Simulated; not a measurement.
The calculation used DFT PBE, scalar-relativistic, plane waves, PAW.

Cutoff 420 eV; k points 8×8×12 on the computed 3-atom cell (Γ-centred); Gaussian smearing, width 0.10 eV; no spin polarisation.

```
CELL_PARAMETERS angstrom
4.95809 0.19080 0.30174
-2.31381 4.38919 -0.30174
0.19382 -0.11190 3.06778
ATOMIC_POSITIONS crystal
Na 0.99953 0.00047 0.99226
Hg 0.34161 0.65839 0.50492
Hg 0.65886 0.34114 0.50281
```

Q: Is this geometry at equilibrium? Which atom feels the largest force?

A: It isn't. Atom 3 (Hg) feels (0.98, -0.57, 0.09) eV/Å, 1.136 eV/Å in size.

Q: Give all forces and the stress.

A:
| atom | Fx | Fy | Fz |
| --- | --- | --- | --- |
| Na1 | -0.010 | 0.006 | 0.025 |
| Hg2 | -0.971 | 0.561 | -0.111 |
| Hg3 | 0.981 | -0.566 | 0.086 |
Stress (GPa, compression positive):
```
 7.96 -3.97 -0.86
-3.97  3.37  0.49
-0.86  0.49  5.77
```

Spin–orbit coupling is left out, which can shift energies with elements as heavy as these.

Time and hardware: the PBE single point behind this (3 atoms in its input) took 53 s of wall time on one thread (processor not recorded). The program was a development build.
